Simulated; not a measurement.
Polymorphs of Ir

Computed with DFT PBEsol, scalar-relativistic, plane waves, PAW. Settings: cutoff 420 eV, Γ-centred meshes no coarser than 0.19 Å⁻¹ for metals and 0.3 Å⁻¹ for insulators (2π included), Gaussian smearing.

All energies are static (0 K, no zero-point motion). Only the structures computed here compete, so a lower one can exist. For metals, differences of a few meV/atom aren't resolved. Spin–orbit coupling is left out. No run is spin-polarised.

| # | started from | space group | atoms | V (Å³/atom) | ΔE (meV/atom) | gap on mesh (eV) |
| --- | --- | --- | --- | --- | --- | --- |
| 1 | database cell | Fm-3m (No. 225) | 1 | 14.0 | 0 | 0.00 |
| 2 | dhcp type | P6_3/mmc (No. 194) | 4 | 14.1 | 37 | 0.00 |
| 3 | samarium (9R) type | R-3m (No. 166) | 3 | 14.1 | 52 | 0.00 |
| 4 | database cell | P6_3/mmc (No. 194) | 2 | 14.1 | 78 | 0.00 |
| 5 | omega type | P6/mmm (No. 191) | 3 | 14.5 | 362 | 0.00 |
| 6 | black phosphorus type, changed | Fmmm (No. 69) | 2 | 14.9 | 389 | 0.00 |
| 7 | alpha-gallium type, changed | I4/mmm (No. 139) | 2 | 15.5 | 436 | 0.00 |
| 8 | beta-tungsten (A15) type | Pm-3n (No. 223) | 8 | 14.6 | 562 | 0.00 |
| 9 | simple hexagonal type | P6/mmm (No. 191) | 1 | 15.4 | 625 | 0.00 |
| 10 | bcc type | Im-3m (No. 229) | 1 | 14.6 | 686 | 0.00 |
| 11 | beta-tin type | I4_1/amd (No. 141) | 2 | 15.7 | 755 | 0.00 |
| 12 | alpha-boron type | R-3m (No. 166) | 12 | 19.5 | 977 | 0.00 |
| 13 | simple cubic type | Pm-3m (No. 221) | 1 | 16.4 | 1103 | 0.00 |
| 14 | diamond type | Fd-3m (No. 227) | 2 | 20.9 | 1209 | 0.00 |
| 15 | lonsdaleite type | P6_3/mmc (No. 194) | 4 | 21.0 | 1266 | 0.00 |
| 16 | graphite type, changed | P6_3/mmc (No. 194) | 4 | 18.6 | 1652 | 0.00 |

The lowest structure: Space group Fm-3m (No. 225), cubic, a = 3.830 Å. Ir is coordinated by 12 Ir at 2.71 Å.

```xyz
1
Lattice="0.0000 1.9151 1.9151 1.9151 0.0000 1.9151 1.9151 1.9151 0.0000" Properties=species:S:1:pos:R:3 pbc="T T T"
Ir    0.0000    0.0000    0.0000
```

The second: Space group P6_3/mmc (No. 194), hexagonal, a = 2.711 Å, c = 8.845 Å. Around Ir on Wyckoff site a (2 atoms of the primitive cell) lie 12 Ir at 2.71 Å; Ir on Wyckoff site d (2 atoms of the primitive cell) has 12 Ir at 2.71 Å.

Time and hardware: 26 of the runs behind this (PBEsol cell relaxation) took 3 s to 3.1 min of wall time each (median 27 s), on 1 to 4 threads of various Arm Neoverse and Intel Xeon processors (where recorded). Some hosts were shared, and the program was a development build.
